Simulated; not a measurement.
# InGaAs2: a tetragonal deformation path

This session takes InGaAs2 and sets out to look for other minima along a tetragonal path.

Method: DFT r2SCAN, scalar-relativistic, plane waves, PAW.

2 further runs of the same task are left out: 2 set aside as unsound or not needed.

### Step 1. Starting point

Symmetry: P-4m2, No. 115, tetragonal system. Conventional cell: a = 4.153 Å, b = 4.153 Å, c = 5.922 Å, α = 90.00°, β = 90.00°, γ = 90.00°. In (site symmetry -4m2) has 4 As at 2.62 Å in its first shell of neighbours. Ga (site symmetry -4m2) is surrounded by 4 As at 2.48 Å. Around As (site symmetry 2mm) lie 2 Ga at 2.48 Å and 2 In at 2.62 Å.

Structure file:

```
In Ga As
1.0
     4.15328    0.00000    0.00000
     0.00000    4.15328    0.00000
     0.00000    0.00000    5.92230
In Ga As
1 1 2
Cartesian
  0.0000 0.0000 2.9612
  2.0766 2.0766 0.0000
  2.0766 0.0000 4.5595
  0.0000 2.0766 1.3628
```

It goes back to an entry of the Materials Project, which need not be the stable form.

It is the result of an earlier relaxation at this level (volume 25.54 Å³/atom; gap on the mesh: 0.30 eV).

### Step 2. Zero of the scan

Input file input.yaml:

```yaml
crystal:
  lattice:
    - [4.1532821655, 0.0, 0.0]
    - [0.0, 4.1532821655, 0.0]
    - [0.0, 0.0, 5.9223026311]
  atoms:
    - { symbol: In, position: [0.0, 0.0, 0.5] }
    - { symbol: Ga, position: [0.5, 0.5, 0.0] }
    - { symbol: As, position: [0.5, 0.0, 0.7698871174] }
    - { symbol: As, position: [0.0, 0.5, 0.2301128826] }
basis:
  ecutwfc: 500
kpoints:
  mp_grid: { grid: [10, 10, 6] }
hamiltonian:
  xc: r2scan
scf:
  occupations: { method: gaussian, width: 0.03 }
output:
  forces: true
  stress: true
  eigenvalues: true
```

Run with:

```
$ dft run input.yaml --threads 1 --pin off --max-ram 2560MiB --backend cpu --events-out ev --progress --plain --runs-dir out
```

The program printed (excerpt; [...] marks lines left out):

```text
Warning: RAYON_NUM_THREADS=1 ignored (pool sized by the plan → 1); use --threads N
[...]
Pseudopotentials: kind: paw
Pseudopotential: In, paw, valence charge 13, recommended cutoff 500 eV (meta_gga), In.paw
Pseudopotential: Ga, paw, valence charge 13, recommended cutoff 500 eV (meta_gga), Ga.paw
Pseudopotential: As, paw, valence charge 15, recommended cutoff 500 eV (meta_gga), As.paw
Functional definition: r2SCAN
[...]
Crystal: 4 atoms, lattice volume = 102.158 Å³
Basis set: ecut = 500 eV, 2581 PW (Γ), exchange–correlation on 128×128×180 points (64 copies of the dense FFT grid, shifted against one another)
Bands: 34, of which v1, the nominal top of the filled ones, is band 28 counted from 1 (27 counted from 0)
Symmetry: 8 space group operations
Space group: P-4m2 (ITA 115), of the structure as read, at distance tolerance 4.7e-5 Å
k-points: 84 of 600 (time reversal used)
[...]
SCF iter   1: F=—  HF=-19132.826148 eV  |F-HF|=—  |Δ(HF+E_count)|=         —  Δρ=7.01e-3  dr2=2.21e-2  dr2_τ=1.23e-2  ethr=1.77e-3  ⟨swp⟩=6.4  Hψ=11695  notcnv=0
[...]
SCF iter   7: F=-19132.841040 eV  HF=-19132.841040 eV  |F-HF|=4.63e-8  |Δ(HF+E_count)|=   1.16e-6  Δρ=7.19e-6  dr2=6.07e-8  dr2_τ=8.24e-10  ethr=1.79e-10  ⟨swp⟩=6.5  Hψ=12651  notcnv=0
[...]
SCF converged after 7 iterations
Free energy (F): -19132.841040 eV
[...]
E sigma→0 (E₀):  -19132.841040 eV
Fermi energy:    7.741550 eV
[...]
--- Forces (eV/Å), atoms counted from 1 ---
  atom   1  In     0.00000000     0.00000000     0.00000000
  atom   2  Ga     0.00000000     0.00000000     0.00000000
  atom   3  As     0.00000000     0.00000000     0.00226145
  atom   4  As     0.00000000     0.00000000    -0.00226145
[...]
--- Stress (GPa, compression-positive) ---
       -0.028777       0.000000      -0.000000
        0.000000      -0.028777       0.000000
       -0.000000       0.000000       0.001117
  P = ⅓ Tr σ = -0.0188 GPa (-0.188 kbar)
--- Band table (eV; the first three rows and the last of 84) ---
[...]
```

It took 97 s on 1 thread of Intel Xeon at 2.50GHz (Skylake/Cascade Lake), shared host; peak memory 0.7 GiB.

Reference values: F = -19132.8410 eV; pressure -0.02 GPa; largest force 0.002 eV/Å; gap on the mesh 0.30 eV.

### Step 3. Setting up a tetragonal deformation path

At fixed volume and fractional coordinates, lengths along (0.000, 0.000, 1.000) are scaled against those across it; ρ is that ratio over its starting value.

### Step 4. At ρ = 0.850

Changes to input.yaml since step 2:

```diff
@@ -2,5 +2,5 @@
   lattice:
-    - [4.1532821655, 0.0, 0.0]
-    - [0.0, 4.1532821655, 0.0]
-    - [0.0, 0.0, 5.9223026311]
+    - [4.3844837211, 0.0, 0.0]
+    - [0.0, 4.3844837211, 0.0]
+    - [0.0, 0.0, 5.3141835003]
   atoms:
@@ -22 +22,5 @@
   eigenvalues: true
+  write_density: true
+  write_potential: true
+  elf: true
+  volumetric_format: npy
```

Run with:

```
$ dft run input.yaml --threads 1 --pin off --max-ram 2560MiB --backend cpu --events-out ev --progress --plain --runs-dir out
```

The program printed (excerpt; [...] marks lines left out):

```text
Warning: RAYON_NUM_THREADS=1 ignored (pool sized by the plan → 1); use --threads N
[...]
[... 5 set-up lines as earlier in the session ...]
[...]
Crystal: 4 atoms, lattice volume = 102.158 Å³
Basis set: ecut = 500 eV, 2587 PW (Γ), exchange–correlation on 128×128×160 points (64 copies of the dense FFT grid, shifted against one another)
Bands: 34, of which v1, the nominal top of the filled ones, is band 28 counted from 1 (27 counted from 0)
[... 2 set-up lines as earlier in the session ...]
k-points: 84 of 600 (time reversal used)
[...]
SCF iter   1: F=—  HF=-19132.603284 eV  |F-HF|=—  |Δ(HF+E_count)|=         —  Δρ=7.20e-3  dr2=2.42e-2  dr2_τ=1.19e-2  ethr=1.77e-3  ⟨swp⟩=6.8  Hψ=11982  notcnv=0
[...]
SCF iter   7: F=-19132.616613 eV  HF=-19132.616613 eV  |F-HF|=3.74e-8  |Δ(HF+E_count)|=   1.69e-6  Δρ=6.09e-6  dr2=4.25e-8  dr2_τ=4.93e-10  ethr=1.79e-10  ⟨swp⟩=11.9  Hψ=20361  notcnv=0
[...]
SCF converged after 7 iterations
Free energy (F): -19132.616613 eV
[...]
E sigma→0 (E₀):  -19132.616606 eV
Entropy (-TS):   -0.000013 eV (-0.003 meV/atom)
Fermi energy:    7.720456 eV
[...]
--- Forces (eV/Å), atoms counted from 1 ---
  atom   1  In     0.00000000     0.00000000     0.00000000
  atom   2  Ga     0.00000000     0.00000000     0.00000000
  atom   3  As    -0.00000000     0.00000000     0.08590004
  atom   4  As    -0.00000000     0.00000000    -0.08590004
[...]
--- Stress (GPa, compression-positive) ---
       -2.251214       0.000000      -0.000000
        0.000000      -2.251214       0.000000
       -0.000000       0.000000       3.440925
  P = ⅓ Tr σ = -0.3538 GPa (-3.538 kbar)
--- Band table (eV; the first three rows and the last of 84) ---
[...]
```

It took 1.8 min on 1 thread of Intel Xeon at 2.50GHz (Skylake/Cascade Lake), shared host; peak memory 0.68 GiB.

Density in a lattice plane of the grid's cell (edges 4.38 and 5.31 Å, at 0.000 of the third edge), which holds In and As.

Values in e/Å³, 12 rows by 10 columns:
```
 0.02  0.04  0.09  0.26  0.68  1.25  0.68  0.26  0.09  0.04
 0.05  0.08  0.18  0.57  4.73 15.76  4.73  0.57  0.18  0.08
 0.15  0.17  0.29  0.78  8.44 29.77  8.44  0.78  0.29  0.17
 0.79  0.53  0.39  0.58  1.73  4.44  1.73  0.58  0.39  0.53
 6.11  3.05  0.64  0.38  0.44  0.50  0.44  0.38  0.64  3.05
12.60  6.02  0.94  0.23  0.17  0.16  0.17  0.23  0.94  6.02
 6.11  3.05  0.55  0.13  0.07  0.05  0.07  0.13  0.55  3.05
 0.79  0.49  0.18  0.06  0.03  0.02  0.03  0.06  0.18  0.49
 0.15  0.12  0.07  0.03  0.02  0.02  0.02  0.03  0.07  0.12
 0.05  0.05  0.03  0.03  0.03  0.03  0.03  0.03  0.03  0.05
 0.02  0.02  0.03  0.04  0.06  0.08  0.06  0.04  0.03  0.02
 0.02  0.02  0.04  0.10  0.19  0.26  0.19  0.10  0.04  0.02
```
Columns run along the first of these edges and rows up along the second, over one cell in 10 and 12 even steps from the bottom left corner. Atoms in the plane (fractional): In at (0.00, 0.50), As at (0.50, 0.77).

ELF in the same plane.

Values, 12 rows by 10 columns:
```
0.03 0.09 0.36 0.59 0.64 0.62 0.64 0.59 0.36 0.09
0.11 0.25 0.57 0.64 0.43 0.22 0.43 0.64 0.57 0.25
0.20 0.30 0.66 0.69 0.31 0.23 0.31 0.69 0.66 0.30
0.26 0.22 0.43 0.76 0.61 0.42 0.61 0.76 0.43 0.22
0.04 0.14 0.23 0.61 0.72 0.67 0.72 0.61 0.23 0.14
0.00 0.04 0.24 0.33 0.56 0.58 0.56 0.33 0.24 0.04
0.04 0.16 0.26 0.22 0.23 0.22 0.23 0.22 0.26 0.16
0.26 0.25 0.21 0.15 0.06 0.03 0.06 0.15 0.21 0.25
0.20 0.20 0.15 0.06 0.02 0.01 0.02 0.06 0.15 0.20
0.11 0.09 0.04 0.02 0.04 0.06 0.04 0.02 0.04 0.09
0.03 0.02 0.03 0.09 0.27 0.38 0.27 0.09 0.03 0.02
0.01 0.02 0.11 0.40 0.63 0.68 0.63 0.40 0.11 0.02
```
Columns run along the first of these edges and rows up along the second, over one cell in 10 and 12 even steps from the bottom left corner. Atoms in the plane (fractional): In at (0.00, 0.50), As at (0.50, 0.77).

Both are smooth fields of the valence electrons: close to the nuclei they are not physical.

The highest ELF values outside the cores: 0.78 on the As–Ga line, 1.2 Å from As; 0.77 on the As–In line, 1.1 Å from As.

### Step 5. ρ = 1.200

Changes to input.yaml since step 4:

```diff
@@ -2,5 +2,5 @@
   lattice:
-    - [4.3844837211, 0.0, 0.0]
-    - [0.0, 4.3844837211, 0.0]
-    - [0.0, 0.0, 5.3141835003]
+    - [3.9083881558, 0.0, 0.0]
+    - [0.0, 3.9083881558, 0.0]
+    - [0.0, 0.0, 6.6877201798]
   atoms:
```

Run with:

```
$ dft run input.yaml --threads 1 --pin off --max-ram 2560MiB --backend cpu --events-out ev --progress --plain --runs-dir out
```

The program printed (excerpt; [...] marks lines left out):

```text
Warning: RAYON_NUM_THREADS=1 ignored (pool sized by the plan → 1); use --threads N
[...]
[... 5 set-up lines as earlier in the session ...]
[...]
Crystal: 4 atoms, lattice volume = 102.158 Å³
Basis set: ecut = 500 eV, 2577 PW (Γ), exchange–correlation on 120×120×200 points (64 copies of the dense FFT grid, shifted against one another)
Bands: 34, of which v1, the nominal top of the filled ones, is band 28 counted from 1 (27 counted from 0)
[... 2 set-up lines as earlier in the session ...]
k-points: 84 of 600 (time reversal used)
[...]
SCF iter   1: F=—  HF=-19132.393660 eV  |F-HF|=—  |Δ(HF+E_count)|=         —  Δρ=7.60e-3  dr2=3.64e-2  dr2_τ=1.10e-2  ethr=1.77e-3  ⟨swp⟩=6.3  Hψ=11758  notcnv=0
[...]
SCF iter   7: F=-19132.405007 eV  HF=-19132.405007 eV  |F-HF|=6.34e-8  |Δ(HF+E_count)|=   1.98e-6  Δρ=8.16e-6  dr2=8.55e-8  dr2_τ=1.26e-9  ethr=1.79e-10  ⟨swp⟩=11.8  Hψ=20122  notcnv=0
[...]
SCF converged after 7 iterations
Free energy (F): -19132.405007 eV
[...]
E sigma→0 (E₀):  -19132.404951 eV
Entropy (-TS):   -0.000111 eV (-0.028 meV/atom)
Fermi energy:    8.039214 eV
[...]
--- Forces (eV/Å), atoms counted from 1 ---
  atom   1  In     0.00000000     0.00000000     0.00000000
  atom   2  Ga     0.00000000     0.00000000     0.00000000
  atom   3  As    -0.00000000     0.00000000    -0.00318451
  atom   4  As    -0.00000000     0.00000000     0.00318451
[...]
--- Stress (GPa, compression-positive) ---
        3.604741       0.000000      -0.000000
        0.000000       3.604741       0.000000
       -0.000000       0.000000      -8.696222
  P = ⅓ Tr σ = -0.4956 GPa (-4.956 kbar)
--- Band table (eV; the first three rows and the last of 84) ---
[...]
```

Run time: 2.2 min. Hardware: 1 thread of Intel Xeon at 2.50GHz (Skylake/Cascade Lake), shared host; peak memory 0.69 GiB.

Density in a lattice plane of the grid's cell (edges 3.91 and 6.69 Å, at 0.000 of the third edge), which holds In and As.

Ten even steps from '0' (0.02 e/Å³) to '9' (28.36 e/Å³):
```
00000000000000
00000000000000
00000011100000
00000158510000
00000159510000
00000012100000
00000000000000
00000000000000
22000000000002
43100000000013
22000000000002
00000000000000
00000000000000
00000000000000
00000000000000
00000000000000
00000000000000
00000000000000
00000000000000
00000000000000
```
Columns run along the first of these edges and rows up along the second, over one cell in 14 and 20 even steps from the bottom left corner. Atoms in the plane (fractional): In at (0.00, 0.50), As at (0.50, 0.77).

ELF in the same plane.

Ten even steps from ' ' (0.00) to '@' (0.74):
```
    ..--++**######**++--..  
    --**##%%%%%%%%%%##**--  
  ..++##%%%%**++**%%%%##++..
..::**%%%%**--::--**%%%%**::
::--##@@@@**::--::**@@@@##--
::--**@@@@%%++==++%%@@@@**--
::::--**@@@@%%%%%%@@@@**--::
::::----**@@%%%%%%@@**----::
    ::----++******++----::  
    ..--::----------::--..  
    ::--::::......::::--::  
::::----::::..  ..::::----::
::::::::::..      ..::::::::
::::::::..          ..::::::
::::....              ....::
..                          
                            
                            
          ..........        
        ::--======--::      
```
Columns run along the first of these edges and rows up along the second, over one cell in 14 and 20 even steps from the bottom left corner. Atoms in the plane (fractional): In at (0.00, 0.50), As at (0.50, 0.77).

Both are smooth fields of the valence electrons: close to the nuclei they are not physical.

Outside the cores ELF peaks at 0.79 on the As–Ga line, 1.1 Å from As; 0.76 on the As–In line, 1.1 Å from As.

### Step 6. ρ = 0.920

Changes to input.yaml since step 5:

```diff
@@ -2,5 +2,5 @@
   lattice:
-    - [3.9083881558, 0.0, 0.0]
-    - [0.0, 3.9083881558, 0.0]
-    - [0.0, 0.0, 6.6877201798]
+    - [4.2703371184, 0.0, 0.0]
+    - [0.0, 4.2703371184, 0.0]
+    - [0.0, 0.0, 5.6020779529]
   atoms:
@@ -22,5 +22 @@
   eigenvalues: true
-  write_density: true
-  write_potential: true
-  elf: true
-  volumetric_format: npy
```

Run with:

```
$ dft run input.yaml --threads 1 --pin off --max-ram 2560MiB --backend cpu --events-out ev --progress --plain --runs-dir out
```

The program printed (excerpt; [...] marks lines left out):

```text
Warning: RAYON_NUM_THREADS=1 ignored (pool sized by the plan → 1); use --threads N
[...]
[... 5 set-up lines as earlier in the session ...]
[...]
Crystal: 4 atoms, lattice volume = 102.158 Å³
Basis set: ecut = 500 eV, 2581 PW (Γ), exchange–correlation on 128×128×180 points (64 copies of the dense FFT grid, shifted against one another)
Bands: 34, of which v1, the nominal top of the filled ones, is band 28 counted from 1 (27 counted from 0)
[... 2 set-up lines as earlier in the session ...]
k-points: 84 of 600 (time reversal used)
[...]
SCF iter   1: F=—  HF=-19132.759686 eV  |F-HF|=—  |Δ(HF+E_count)|=         —  Δρ=7.06e-3  dr2=2.25e-2  dr2_τ=1.23e-2  ethr=1.77e-3  ⟨swp⟩=6.5  Hψ=11758  notcnv=0
[...]
SCF iter   7: F=-19132.774245 eV  HF=-19132.774245 eV  |F-HF|=3.99e-8  |Δ(HF+E_count)|=   1.31e-6  Δρ=6.76e-6  dr2=5.09e-8  dr2_τ=6.47e-10  ethr=1.79e-10  ⟨swp⟩=6.6  Hψ=12914  notcnv=0
[...]
SCF converged after 7 iterations
Free energy (F): -19132.774245 eV
[...]
E sigma→0 (E₀):  -19132.774245 eV
Fermi energy:    7.724673 eV
[...]
--- Forces (eV/Å), atoms counted from 1 ---
  atom   1  In     0.00000000     0.00000000     0.00000000
  atom   2  Ga     0.00000000     0.00000000     0.00000000
  atom   3  As    -0.00000000     0.00000000     0.03713818
  atom   4  As    -0.00000000     0.00000000    -0.03713818
[...]
--- Stress (GPa, compression-positive) ---
       -1.242852       0.000000      -0.000000
        0.000000      -1.242852       0.000000
       -0.000000       0.000000       2.272877
  P = ⅓ Tr σ = -0.0709 GPa (-0.709 kbar)
--- Band table (eV; the first three rows and the last of 84) ---
[...]
```

Run time: 98 s. Hardware: 1 thread of Intel Xeon at 2.50GHz (Skylake/Cascade Lake), shared host; peak memory 0.7 GiB.

### Step 7. At ρ = 1.100

Changes to input.yaml since step 6:

```diff
@@ -2,5 +2,5 @@
   lattice:
-    - [4.2703371184, 0.0, 0.0]
-    - [0.0, 4.2703371184, 0.0]
-    - [0.0, 0.0, 5.6020779529]
+    - [4.0234061504, 0.0, 0.0]
+    - [0.0, 4.0234061504, 0.0]
+    - [0.0, 0.0, 6.3108189305]
   atoms:
```

Run with:

```
$ dft run input.yaml --threads 1 --pin off --max-ram 2560MiB --backend cpu --events-out ev --progress --plain --runs-dir out
```

The program printed (excerpt; [...] marks lines left out):

```text
Warning: RAYON_NUM_THREADS=1 ignored (pool sized by the plan → 1); use --threads N
[...]
[... 5 set-up lines as earlier in the session ...]
[...]
Crystal: 4 atoms, lattice volume = 102.158 Å³
Basis set: ecut = 500 eV, 2631 PW (Γ), exchange–correlation on 120×120×192 points (64 copies of the dense FFT grid, shifted against one another)
Bands: 34, of which v1, the nominal top of the filled ones, is band 28 counted from 1 (27 counted from 0)
[... 2 set-up lines as earlier in the session ...]
k-points: 84 of 600 (time reversal used)
[...]
SCF iter   1: F=—  HF=-19132.718667 eV  |F-HF|=—  |Δ(HF+E_count)|=         —  Δρ=7.12e-3  dr2=2.38e-2  dr2_τ=1.18e-2  ethr=1.77e-3  ⟨swp⟩=6.5  Hψ=11802  notcnv=0
[...]
SCF iter   7: F=-19132.733088 eV  HF=-19132.733088 eV  |F-HF|=4.98e-8  |Δ(HF+E_count)|=   1.39e-6  Δρ=7.25e-6  dr2=7.44e-8  dr2_τ=9.66e-10  ethr=1.79e-10  ⟨swp⟩=6.1  Hψ=12447  notcnv=0
[...]
SCF converged after 7 iterations
Free energy (F): -19132.733088 eV
[...]
E sigma→0 (E₀):  -19132.733063 eV
Entropy (-TS):   -0.000051 eV (-0.013 meV/atom)
Fermi energy:    7.820506 eV
[...]
--- Forces (eV/Å), atoms counted from 1 ---
  atom   1  In     0.00000000     0.00000000     0.00000000
  atom   2  Ga     0.00000000     0.00000000     0.00000000
  atom   3  As    -0.00000000     0.00000000    -0.01181540
  atom   4  As    -0.00000000     0.00000000     0.01181540
[...]
--- Stress (GPa, compression-positive) ---
        1.663802       0.000000      -0.000000
        0.000000       1.663802       0.000000
       -0.000000       0.000000      -3.997339
  P = ⅓ Tr σ = -0.2232 GPa (-2.232 kbar)
--- Band table (eV; the first three rows and the last of 84) ---
[...]
```

Wall time 1.7 min (1 thread of Intel Xeon at 2.50GHz (Skylake/Cascade Lake), shared host); peak memory 0.69 GiB.

### Step 8. Results of the scan

All points in order; energies are free energies above the reference cell:

```tsv
ρ	ΔE (meV/atom)	pressure (GPa)	gap on the mesh (eV)	space group
0.850	56.1	-0.4	0.07	P-4m2
0.920	16.7	-0.1	0.19	P-4m2
1.000	0.0	0.0	0.30	P-4m2
1.100	27.0	-0.2	0.05	P-4m2
1.200	109.0	-0.5	0.00	P-4m2
```

### Step 9. Results

| quantity | value |
| --- | --- |
| highest point | 109.0 meV/atom at ρ = 1.200 |

What this shows: The undisturbed cell stays the lowest of the sampled points. No further minimum shows among the sampled points. The gap on the mesh, 0.30 eV at the start, reads zero at ρ = 1.200.

Spin-orbit coupling is left out, though the cell holds In; it can move the gap.
